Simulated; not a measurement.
CaGe2: do energies and stresses tell the same story?

Level of theory: DFT PBE, scalar-relativistic, plane waves, PAW.

Settings: cutoff 420 eV, Γ-centred mesh 12×12×12 on the computed 3-atom cell, Gaussian smearing of 0.10 eV; no spin polarisation.

Relaxed cell: R-3m, a = 4.013 Å, b = 4.013 Å, c = 15.786 Å, α = 90.00°, β = 90.00°, γ = 120.00°, 3 atoms in the primitive cell. Whether it is the stable form of this composition wasn't checked.

Energies at zero smearing and pressures from the stress tensor, at volumes with shape and atoms relaxed:
| V (Å³/atom) | E − E(first) (meV/atom) | P (GPa) |
| --- | --- | --- |
| 21.522 | 0.00 | 8.45 |
| 22.256 | -32.45 | 5.80 |
| 22.990 | -53.70 | 3.55 |
| 23.723 | -65.41 | 1.63 |
| 24.457 | -69.00 | -0.01 |
| 25.191 | -65.78 | -1.36 |
| 25.924 | -56.80 | -2.54 |
| 26.903 | -37.16 | -3.84 |

**Question.** Check P = −dE/dV between neighbouring volumes, and get the bulk modulus from the pressures alone.

**Answer.** With 1 eV/Å³ = 160.2 GPa:
```
middle V (Å³/atom)  −ΔE/ΔV (GPa) mean P (GPa)
            21.889         7.086         7.124
            22.623         4.639         4.673
            23.356         2.557         2.586
            24.090         0.785         0.811
            24.824        -0.703        -0.683
            25.558        -1.962        -1.949
            26.414        -3.216        -3.190
```

The two differ by 0.04 GPa at most. The mean of two end pressures misses the average over a step by about ΔV² P″/12, up to 0.03 GPa here; with that taken off 0.01 GPa remains. Around V = 24.457 Å³/atom, the two neighbours give B = −V ΔP/ΔV = 24.457 × 2.99 / 1.467 = 49.8 GPa, against B0 = 49.7 GPa from the Birch–Murnaghan fit of the energies.

Wall times with 3 atoms in the input, where recorded: PBE fixed-volume relaxation (7 runs), 58 to 72 s each; PBE single point, 87 s; PBE cell relaxation, 89 s. They ran on one thread of Arm Neoverse V1. Launch command: `dft run input.yaml --threads 1 --pin off --max-ram 2560MiB --backend cpu --events-out ev --progress --plain --runs-dir out`. Each time covers all that its run computed. The hosts were shared, so the times are rough. The program was a development build.
